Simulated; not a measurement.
AlBO3 from a database of computed structures, 10 atoms and 48 valence electrons in a cell of about 79 Å³, was run 9 times in a plane-wave code, each time on 4 threads of Intel(R) Xeon(R) Processor @ 2.50GHz (Skylake/Cascade Lake), on a shared host.

| run | k mesh | irreducible k | cutoff (eV) | plane waves | bands | SCF iterations | wall time | peak host memory (GiB) |
| --- | --- | --- | --- | --- | --- | --- | --- | --- |
| relaxation, PBE | 6×6×6 | 32 | 420 | 1605 | 34 | 26 | 34 s | 0.46 |
| relaxation, r2SCAN | 6×6×6 | 32 | 500 | 1997 | 34 | 28 | 55 s | 0.75 |
| bands, PBE | 8×8×8 | 65 | 420 | 1539 | 30 | 6 | 8.8 s | 0.47 |
| single point, r2SCAN | 8×8×8 | 65 | 500 | 1997 | 30 | 6 | 16 s | 0.77 |
| single point, HSE06 | 4×4×4 | 13 | 420 | 1539 | 30 | 12 | 3.1 min | 1.3 |
| field response, r2SCAN | 6×6×6 | 68 | 500 | 1997 | 34 | 9 | 2.3 min | 1.8 |
| relaxation, PBEsol | 6×6×6 | 32 | 420 | 1563 | 34 | 37 | 21 s | 0.46 |
| Γ phonons, PBEsol | 6×6×6 | 112 | 420 | 1563 | 34 | 8 | 2.7 min | 1.4 |
| single point, PBE0 | 4×4×4 | 13 | 420 | 1539 | 30 | 12 | 2.5 min | 1.3 |

The slowest run (single point, HSE06) took about 21 times as long as the quickest (bands, PBE).
